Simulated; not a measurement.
CdO: equation of state with PBE

The system is CdO.

```
Cd O
1.0
     0.00000   -2.34815   -2.34815
    -2.34815    0.00000   -2.34815
     2.34815    2.34815   -4.69630
Cd O
2 2
Direct
  0.51251 0.52415 0.45612
  0.05431 0.92568 0.95475
  0.73277 0.71461 0.79723
  0.20040 0.33555 0.29190
```

```
Program             : unnamed code
Task                : equation of state
Functional          : PBE
Potentials or basis : PseudoDojo standard
Cutoff              : 1388 eV
Density cutoff      : 5551 eV
k mesh              : 9 × 9 × 5
Occupations         : fermi-dirac, width 0.05 eV
Spin                : no spin polarisation
```

The equilibrium volume is outside the volumes run.

Energy against volume, from the lowest point:
```tsv
volume (Å³/atom)	energy (meV/atom)
12.170	253.46
12.429	192.83
12.688	140.55
12.947	95.82
13.206	57.90
13.465	26.16
13.724	0.00
```

All runs of the series together: 10 min on 2 threads of Arm Neoverse V1, with other jobs on the host.
